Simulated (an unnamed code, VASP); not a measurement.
# Two plane-wave programs on HRh

```
CELL_PARAMETERS angstrom
0.00000 2.02581 2.02581
2.02581 0.00000 2.02581
2.02581 2.02581 0.00000
ATOMIC_POSITIONS crystal
Rh 0.00000 0.00000 0.00000
H 0.50000 0.50000 0.50000
```

Change from the starting cell: volume scaled by 1.02.

Alike in both runs: task single point; functional PBE; k mesh 11 × 11 × 11; occupations fermi-dirac, width 0.05 eV; no spin polarisation.

|  | VASP | unnamed code |
| --- | --- | --- |
| version | VASP 6.6.1 | unnamed code |
| potentials or method | VASP PAW PBE potentials, release 64 (Rh_pv, H) | unnamed-code PAW |
| plane-wave cutoff (eV) | 520 | 420 |
| valence electrons in the cell | 16 | 18 |

|  | VASP | unnamed code | unnamed code less VASP |
| --- | --- | --- | --- |
| gap on the k mesh at the Fermi level (eV) | none | none | - |
| pressure (GPa) | -2.2 | -2.1 | +0.07 |

A gap of «none» marks a metal or a gap that the smearing closes. The two sets of potentials don't hold the same shells in valence.

Run times:

|  | VASP | unnamed code |
| --- | --- | --- |
| wall time | not given | 0.55 s |
| run on | 1 core | 2 threads |
| processor | AMD EPYC 9R45 (Zen 5) | Arm Neoverse V1 |
| launch command | `mpirun -np 1 vasp_std > vasp.out` | `dft run input.yaml --threads 2 --pin off --max-ram 5120MiB --backend cpu --events-out ev --progress --plain --runs-dir out` |

Each time is that of a single run on a shared host, so it is rough. A run may also have computed things that aren't shown. The unnamed code was a development build. These times show the scale of the cost.
